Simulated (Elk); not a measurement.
# Deforming KBr

```
K Br
1.0
     0.00000    3.29454    3.29454
     3.29454    0.00000    3.29454
     3.29454    3.29454    0.00000
K Br
1 1
Direct
  0.00000 0.00000 0.00000
  0.50000 0.50000 0.50000
```

Atoms are numbered in the order listed.

The cell is the one relaxed in the Materials Project (mp-23251), not relaxed further here; entries there can be hypothetical.

These are results of DFT, PBE, all-electron APW+lo, Dirac cores, scalar-relativistic bands in Elk 11.2.3 with local patches, not measurements.

Settings: a Γ-centred 7×7×7 k mesh, Fermi–Dirac smearing of 0.0272 eV, R·Kmax = 8 on the mean sphere radius, lmax = 10, no spin polarisation; local orbitals for empty d or f shells were added to the species files; no run of a second program bears this one out, and levels, gaps and moments can depend on Elk's basis and start.

Semilocal functionals give too small gaps.

x, y and z are the Cartesian axes of the cell as listed; fractional coordinates follow a strain, and an engineering shear is twice the off-diagonal strain component.

Vzz stands for the principal value of largest size of the field-gradient tensor, whatever its axis.

(1) With this change (z strained by +4 % at fixed volume), what becomes of the field gradients and gap?

Answers

(1) Vzz in 10²¹ V/m²: K1 0 → 0.89 (η = 0.00), Br2 0 → 1.07 (η = 0.00); gap on the k mesh 4.47 → 4.45 eV.

Timing: of two timed runs behind this (inputs of 2 atoms), the shorter took 54 s of wall time and the longer 84 s, on one thread of Arm Neoverse N1 or Arm Neoverse V1. Launch command: `OMP_NUM_THREADS=1 elk`. The hosts were shared with other jobs.
